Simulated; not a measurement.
# TiSi (Cmmm): a series of runs

The runs below take TiSi through relaxation of cell and atoms, single point, with HSE03, HSEsol, r2SCAN0, r2SCANh.

All numbers are computed with an electronic-structure code; they aren't measurements. Logs are shortened: lines on timing, memory, paths and dates and some standing lists are left out, and cuts for length are marked.

### 1 The crystal as given

It takes space group Cmmm (No. 65, orthorhombic). Conventional cell: a = 3.632 Å, b = 4.235 Å, c = 3.804 Å, α = 90.00°, β = 90.00°, γ = 90.00°. Ti (site symmetry mmm) is surrounded by 8 Si at 2.63 to 2.85 Å and 4 Ti at 2.79 Å. Si (site symmetry mmm) is surrounded by 8 Ti at 2.63 to 2.85 Å and 4 Si at 2.79 Å.

The cell comes from a database or a generator and needn't be the stable form of this composition.

### 2 Relaxation of cell and atoms, HSE03

input

```
crystal:
  lattice:
    - [1.816178, -2.117624, 0.0]
    - [1.816178, 2.117624, 0.0]
    - [0.0, 0.0, 3.803934]
  atoms:
    - { symbol: Ti, position: [0.5, 0.5, 0.0] }
    - { symbol: Si, position: [0.0, 0.0, 0.5] }
hamiltonian:
  xc: { exchange: pbe, correlation: pbe, exx: { coeff: 0.25, omega: 0.3 } }
  pseudopotentials: { kind: paw }
kpoints:
  mp_grid: { grid: [5, 5, 4] }
scf:
  occupations: { method: fermi_dirac, width: 0.05 }
output:
  forces: true
  stress: true
  eigenvalues: true
relax:
  f_tol: 0.01
  max_steps: 40
  cell: { stress_tol: 0.05 }
```

Potentials or basis: built-in PAW.

Standard output:

```text
GPUs: using 1 of 1 available (devices: 1).
Engine: dft, x86_64-unknown-linux-gnu
Pseudopotentials: kind: paw
Pseudopotential: Ti, paw, valence charge 12, recommended cutoff 420 eV (normal), Ti.paw
Pseudopotential: Si, paw, valence charge 4, recommended cutoff 420 eV (normal), Si.paw
Functional definition: unnamed
  parameter a_1 = 0.25
  parameter omega_1 = 0.3/angstrom
  exchange = pbe_x + (-a_1)*pbe_x_sr(omega_1) + a_1*exact_x_sr(omega_1)
  correlation = pbe_c
device memory: the entry about to start is reckoned to put 0.4 GiB on a device that reports 42.0 GiB free (of which the cap on the GPU budget leaves the run 18.0 GiB)
GPU FFT provider: cuFFT
GPU libraries: cuBLAS 13.8.2, cuFFT 12.4.0, cuSOLVER 12.3.4
Crystal: 2 atoms, lattice volume = 29.260 Å³
Basis set: ecut = 420 eV, 573 PW (Γ), exchange–correlation on 40×40×54 points (8 copies of the dense FFT grid, shifted against one another)
Bands: 12, of which v1, the nominal top of the filled ones, is band 8 counted from 1 (7 counted from 0)
Symmetry: 8 space group operations
Space group: Cmmm (ITA 65), of the structure as read, at distance tolerance 3.1e-5 Å
k-points: 27 of 100
Non-local potential: Ti, projectors of the file, l = 0: 3, l = 1: 2, l = 2: 3, l = 3: 1
Non-local potential: Si, projectors of the file, l = 0: 2, l = 1: 2, l = 2: 2
PAW form: soft (Blöchl's): semilocal exchange-correlation on the pseudo side does not see the compensation charge
PAW frozen core: Ti, regenerated for the run's functional, and the local potential with it (the file was generated under x = pbe(κ = 0.804, μ = 0.2195149727645171), c = pbe(β = 0.06672455060314922))
PAW frozen core: Si, regenerated for the run's functional, and the local potential with it (the file was generated under x = pbe(κ = 0.804, μ = 0.2195149727645171), c = pbe(β = 0.06672455060314922))
PAW one-centre angular grid: Ti, 590 points (default); XC on 64 Gauss nodes
PAW one-centre angular grid: Si, 110 points (default); XC on 64 Gauss nodes
Initial density: superposition of atomic densities (neutral atoms: chi_scale 0, normalization atom), corrected by the library's trained network
Initial wavefunctions: pseudopotential atomic-orbital guess
[... 480 lines left out ...]
Frozen-core exchange: fock
SCF iter   1: F=—  HF=-3136.393733 eV  |F-HF|=—  |Δ(HF+E_count)|=         —  Δρ=2.27e-6  dr2=2.41e-9  ethr=9.17e-11  ⟨swp⟩=9.7  Hψ=1266  notcnv=0
preconditioner: auto → none  [insulator: Δε(μ)=0.276 eV  Ē_g=7.206 eV  σ=0.050 eV  W_gap=0.76  n_scr=6 (ndim 8)  ℏωp=19.4 eV  f_vac=0.000  D(μ)=0.43/eV (n_scr^D=0)]
SCF iter   2: F=—  HF=-3136.393733 eV  |F-HF|=—  |Δ(HF+E_count)|=  5.77e-10  Δρ=7.07e-7  dr2=1.35e-10  ethr=1.48e-11  ⟨swp⟩=3.7  Hψ=646  notcnv=0
SCF iter   3: F=—  HF=-3136.393733 eV  |F-HF|=—  |Δ(HF+E_count)|=  8.64e-12  Δρ=1.04e-7  dr2=2.13e-11  ethr=1.00e-12  ⟨swp⟩=3.2  Hψ=631  notcnv=0
SCF iter   4: F=—  HF=-3136.393733 eV  |F-HF|=—  |Δ(HF+E_count)|=  1.34e-10  Δρ=3.46e-7  dr2=5.37e-11  ethr=1.00e-12  ⟨swp⟩=4.9  Hψ=810  notcnv=0
SCF iter   5: F=-3136.393733 eV  HF=-3136.393733 eV  |F-HF|=2.73e-12  |Δ(HF+E_count)|=  1.41e-11  Δρ=9.14e-8  dr2=5.21e-12  ethr=1.00e-12  ⟨swp⟩=2.0  Hψ=548  notcnv=0
SCF 29 converged in 5 iterations: F = -3136.393733 eV  dr2 = 5.21e-12
  Residual-converged pass: ⟨swp⟩=4.3  Hψ=881  notcnv=0  max |occ|·‖R‖ = 1.0e-8 eV (tolerance 1.0e-8 eV)  dr2=3.46e-12  dr2_onsite=1.28e-13  max |Δocc| = 2.9e-13
hybrid outer 2: dexx = +1.598e-10 eV, tail = 1.13e-11 eV, Δε = 4.56e-5 eV (about 3.00e-6 eV left of the loop's levels)
relax step  10: F+E_penalty+E_count = -3136.39373297 eV  Δ(F+E_penalty+E_count) = -4.303e-5 eV  max|allowed force component| = 8.272e-25 eV/Å  Δτ_max = 0.0000 Å  P = +0.010 GPa  Ω = 29.253 Å³  stress off target by 2.18e-2 GPa  SCF on the basis re-selected at this cell (its energy is not comparable with the rows above)  (10 SCF iters)
basis re-selected at this cell: Δ(F+E_penalty+E_count) = -4.303e-5 eV, ΔP = +0.011 GPa vs the last step (what re-selecting the basis moved, of the pressure what is left beyond the Pulay correction that the steps carried, after the strain that the cell walked since its last selection, with what the two solves' SCF thresholds leave and, on support functions, any second-order correction that the steps lacked; it is no measure of the basis error at this ecutwfc). The dense FFT grid was sized anew with the basis: this SCF ran on 20×20×25 points, the steps before it on 20×20×27, so part of this shift can come from that change (see relax.cell in the input reference). This SCF's stress stands 2.18e-2 GPa from its target on what of the cell is left free (relax.cell.stress_tol is 5.00e-2 GPa) and its largest allowed force component is 8.27e-25 eV/Å (relax.f_tol is 1.00e-2 eV/Å): within both
hybrid SCF converged: 2 outer / 10 inner (+0 warm-up), last move |dexx| = 1.60e-10 eV, tail = 1.13e-11 eV
Stability not checked: this state was not tested for a lower state beside it, because the functional holds exact exchange (a hybrid, or Hartree-Fock), whose exchange loop this test does not read (fock_operator; see scf.lower_state_search)
Free energy (F): -3136.393733 eV
Frozen-core exchange: fock
Harris-Foulkes:  -3136.393733 eV  (|F-HF|=2.73e-12)
Internal energy: -3136.389864 eV  (E = F + TS)
E sigma→0 (E₀):  -3136.391799 eV
Entropy (-TS):   -0.003869 eV (-1.934 meV/atom)
Fermi energy:    13.272311 eV
--- Per-component energies (eV) ---
  E_band       = -160.137957
  E_kinetic    = 316.545517
  E_local      = -942.473024  (includes V_loc(G=0)·N_el)
  E_nonlocal   = 30.804156
  E_hartree    = 402.685248
  E_xc         = -127.900390
  E_vxc        = -140.298527  (∫ρ·V_xc dr)
  E_exx        = -42.580344  (= α·E_x^exact, valence–valence)
  E_paw        = -1544.130428  (= ΣΔE_a)
  E_vpaw       = -144.926088  (= ΣTr[D̂ρ^β])
  E_aug_tail   = 0.000129  (compensation charges beyond the density's cutoff)
  E_ewald      = -1229.110850
  E_core_change = -0.229878  (= ΣΔE_core)
  E_smearing   = -0.003869  (= −TS)
  E_closure    = 0.000000  (closes the sum)
  Σ components = -3136.393733   (vs F -3136.393733, Δ=4.55e-13)
--- Forces (eV/Å), atoms counted from 1 ---
  atom   1  Ti     0.00000000     0.00000000     0.00000000
  atom   2  Si     0.00000000     0.00000000     0.00000000
  max |Σ_I F_I| component: 1.65e-24 eV/Å
--- Stress (GPa, compression-positive) ---
        0.004536       0.000000       0.000000
        0.000000       0.021779       0.000000
        0.000000       0.000000       0.003567
  P = ⅓ Tr σ = 0.0100 GPa (0.100 kbar)
--- Band table (eV; the first three rows and the last of 27) ---
  k-point 0: bands = ["-47.9536", "-22.7583", "-22.3763", "-22.2399", "0.3520", "10.8166", "11.8485", "11.9770", "15.2243", "16.5645", "16.6953", "18.6283"]
  k-point 1: bands = ["-47.9521", "-22.7925", "-22.3745", "-22.2395", "1.0295", "8.0419", "12.1761", "13.6875", "14.3099", "16.1216", "16.7925", "20.5088"]
  k-point 2: bands = ["-47.9505", "-22.8264", "-22.3727", "-22.2391", "2.0532", "6.0271", "12.3961", "13.7203", "14.6154", "15.7874", "16.9112", "20.9072"]
  k-point 26: bands = ["-47.8431", "-22.7462", "-22.6905", "-22.6621", "6.1799", "9.0710", "10.0001", "11.6406", "14.6427", "16.0007", "16.2595", "16.5431"]
--- Relaxed structure (9 steps of the walk, 8 accepted, 1 SCFs on fresh bases) ---
  F+E_penalty+E_count = -3136.39373297 eV   max|allowed force component| = 8.272e-25 eV/Å   (the final SCF, on the basis selected at the relaxed cell)
  cell:  # Å, volume = 29.2528 Å³
    - [1.7924362539627818, -2.204316056201105, 0.0]
    - [1.7924362539627818, 2.204316056201105, 0.0]
    - [0.0, 0.0, 3.701863075517651]
  atoms:
    - { symbol: Ti, position: [0.5000000000000001, 0.5000000000000001, 0.0] }
    - { symbol: Si, position: [1.0687147802020295e-34, 1.0687147802020295e-34, 0.5] }
```

Wall time 2 min (1 × NVIDIA H100 80GB HBM3 with 2 threads of AMD EPYC 7R13 (Zen 3), shared host); peak memory 1.8 GiB.

Results:

```yaml
Free_energy: -3136.3937 eV
Relaxed_volume: 14.63 Å³/atom
Relaxed_cell: a = 2.841 Å, b = 2.841 Å, c = 3.702 Å, α = 90.00°, β = 90.00°, γ = 101.77°
Space_group_after_relaxing_to_0.05_Å: Cmmm (No. 65)
Energy_gained_by_relaxing: 18.4 meV/atom
Ionic_steps: 9
Pressure_after_relaxing: 0.0 GPa
Band_gap_on_the_k_mesh: none (metal or under the smearing width)
```

Step by step:
```tsv
step	energy change (eV)	largest force (eV/Å)	volume (Å³)
1	0.0000	0.0000	29.26
2	-0.0148	0.0000	29.00
3	-0.0282	0.0000	29.02
4	-0.0324	0.0000	28.99
5	-0.0357	0.0000	29.08
6	-0.0368	0.0000	29.23
7	-0.0368	0.0000	29.26
8	-0.0368	0.0000	29.25
9	-0.0368	0.0000	29.25
```

Final structure:
```
CELL_PARAMETERS angstrom
1.79244 -2.20432 0.00000
1.79244 2.20432 0.00000
0.00000 0.00000 3.70186
ATOMIC_POSITIONS crystal
Ti 0.50000 0.50000 0.00000
Si 0.00000 0.00000 0.50000
```

Caveat: the k mesh is coarse (spacing up to 0.46 Å⁻¹), so the values aren't converged, least of all with exact exchange; the plane-wave basis is chosen anew once the cell has moved, so the energies of steps on either side of that aren't comparable; the PAW data sets come from PBE, with cores solved anew for the run's functional, which leaves a small shift of forces and pressure.

### 3 Relaxation of cell and atoms, HSEsol

Edit input of step 2 so:

```diff
@@ -9,3 +9,6 @@
 hamiltonian:
-  xc: { exchange: pbe, correlation: pbe, exx: { coeff: 0.25, omega: 0.3 } }
+  xc:
+    exchange: hjs_pbesol
+    correlation: pbesol
+    exx: { coeff: 0.25, omega: 0.207 }
   pseudopotentials: { kind: paw }
```

Potentials or basis: built-in PAW.

Run time: 74 s. Hardware: 1 × NVIDIA H100 80GB HBM3 with 2 threads of AMD EPYC 7R13 (Zen 3), shared host; peak memory 1.8 GiB.

It converged, with:

```yaml
Free_energy: -3108.2106 eV
Relaxed_volume: 14.28 Å³/atom
Relaxed_cell: a = 2.817 Å, b = 2.817 Å, c = 3.677 Å, α = 90.00°, β = 90.00°, γ = 101.76°
Space_group_after_relaxing_to_0.05_Å: Cmmm (No. 65)
Energy_gained_by_relaxing: 26.1 meV/atom
Ionic_steps: 7
Pressure_after_relaxing: 0.0 GPa
Band_gap_on_the_k_mesh: none (metal or under the smearing width)
```

Step by step:
```tsv
step	energy change (eV)	largest force (eV/Å)	volume (Å³)
1	0.0000	0.0000	29.26
2	-0.0286	0.0000	28.14
3	-0.0440	0.0000	27.90
4	-0.0517	0.0000	28.38
5	-0.0522	0.0000	28.57
6	-0.0523	0.0000	28.56
7	-0.0522	0.0000	28.56
```

Final structure:
```
Ti Si
1.0
     1.77724   -2.18541    0.00000
     1.77724    2.18541    0.00000
     0.00000    0.00000    3.67670
Ti Si
1 1
Direct
  0.50000 0.50000 0.00000
  0.00000 0.00000 0.50000
```

Levels at points of the mesh, in eV from the Fermi level:
| k point | band 4 | band 5 | band 6 | band 7 | band 8 | band 9 | band 10 | band 11 | band 12 |
| --- | --- | --- | --- | --- | --- | --- | --- | --- | --- |
| (0.00, 0.00, 0.00) | -35.49 | -13.24 | -2.62 | -1.46 | -1.43 | 2.13 | 3.52 | 3.67 | 5.68 |
| (0.00, 0.00, -0.50) | -35.49 | -11.47 | -7.50 | -0.97 | 0.54 | 1.49 | 2.70 | 3.89 | 7.81 |

Caveat: the k mesh is coarse (spacing up to 0.46 Å⁻¹), so the values aren't converged, least of all with exact exchange; the plane-wave basis is chosen anew once the cell has moved, so the energies of steps on either side of that aren't comparable; the PAW data sets come from PBE, with cores solved anew for the run's functional, which leaves a small shift of forces and pressure.

### 4 Single point, r2SCAN0

Edit input of step 3 so:

```diff
@@ -9,6 +9,3 @@
 hamiltonian:
-  xc:
-    exchange: hjs_pbesol
-    correlation: pbesol
-    exx: { coeff: 0.25, omega: 0.207 }
+  xc: r2scan0
   pseudopotentials: { kind: paw }
@@ -22,5 +19 @@
   eigenvalues: true
-relax:
-  f_tol: 0.01
-  max_steps: 40
-  cell: { stress_tol: 0.05 }
```

It took 14 s on 1 × NVIDIA H100 80GB HBM3 with 2 threads of AMD EPYC 7R13 (Zen 3), shared host; peak memory 1.9 GiB.

Results (log left out):

```yaml
Free_energy: -3142.8036 eV
Pressure: -2.8 GPa
Band_gap_on_the_k_mesh: none (metal or under the smearing width)
```

Stress tensor (GPa, compression positive):
```
-2.57  0.00  0.00
 0.00  0.05  0.00
 0.00  0.00 -5.78
```

Levels at points of the mesh, in eV from the Fermi level:
```tsv
k point	band 5	band 6	band 7	band 8	band 9	band 10	band 11	band 12
(0.00, 0.00, 0.00)	-14.07	-3.13	-2.47	-2.09	2.94	4.07	4.86	6.49
(0.00, 0.00, -0.50)	-12.48	-8.19	-1.70	1.45	1.63	3.19	4.99	8.19
```

Caveat: the k mesh is coarse (spacing up to 0.46 Å⁻¹), so the values aren't converged, least of all with exact exchange; the PAW data sets come from PBE, with cores solved anew for the run's functional, which leaves a small shift of forces and pressure; the thresholds are loose for stress.

### 5 Single point, r2SCANh

Edit input of step 4 so:

```diff
@@ -9,3 +9,3 @@
 hamiltonian:
-  xc: r2scan0
+  xc: r2scanh
   pseudopotentials: { kind: paw }
@@ -19 +19,5 @@
   eigenvalues: true
+  write_density: true
+  write_potential: true
+  elf: true
+  volumetric_format: npy
```

It took 18 s on 1 × NVIDIA H100 80GB HBM3 with 2 threads of AMD EPYC 7R13 (Zen 3), shared host; peak memory 1.8 GiB.

The run converged. Its results:

```yaml
Free_energy: -3143.7550 eV
Pressure: -2.3 GPa
Band_gap_on_the_k_mesh: none (metal or under the smearing width)
```

Stress tensor (GPa, compression positive):
```
-1.00  0.00  0.00
 0.00 -1.11  0.00
 0.00  0.00 -4.93
```

Levels at points of the mesh, in eV from the Fermi level:
| k point | band 6 | band 7 | band 8 | band 9 | band 10 | band 11 |
| --- | --- | --- | --- | --- | --- | --- |
| (0.00, 0.00, 0.00) | -2.70 | -2.05 | -1.51 | 2.33 | 3.26 | 3.95 |
| (0.00, 0.00, -0.50) | -7.37 | -1.16 | 1.07 | 1.13 | 2.50 | 4.06 |

Caveat: the k mesh is coarse (spacing up to 0.46 Å⁻¹), so the values aren't converged, least of all with exact exchange; the PAW data sets come from PBE, with cores solved anew for the run's functional, which leaves a small shift of forces and pressure; the thresholds are loose for stress.

### 6 Overview

| task | level | cell | cutoff (eV) | gap on the mesh (eV) | pressure (GPa) | relaxed volume (Å³/atom) |
| --- | --- | --- | --- | --- | --- | --- |
| relaxation of cell and atoms | HSE03 | relaxed | 420 | none | 0.0 | 14.63 |
| relaxation of cell and atoms | HSEsol | relaxed | 420 | none | 0.0 | 14.28 |
| single point | r2SCAN0 | as given | 500 | none | -2.8 | - |
| single point | r2SCANh | as given | 500 | none | -2.3 | - |

Alike in all rows: potentials or basis built-in PAW; no spin polarisation; k mesh 5 × 5 × 4; smearing fermi-dirac 0.05 eV; the mesh is coarse, so values aren't converged.

Caveats: all runs use coarse meshes; the PAW data sets come from PBE, with cores solved anew for the run's functional, which leaves a small shift of forces and pressure; the plane-wave basis is chosen anew once the cell has moved, so the energies of steps on either side of that aren't comparable (some runs); the thresholds are loose for stress (some runs).

Absolute energies hang on the potentials; compare differences alone.
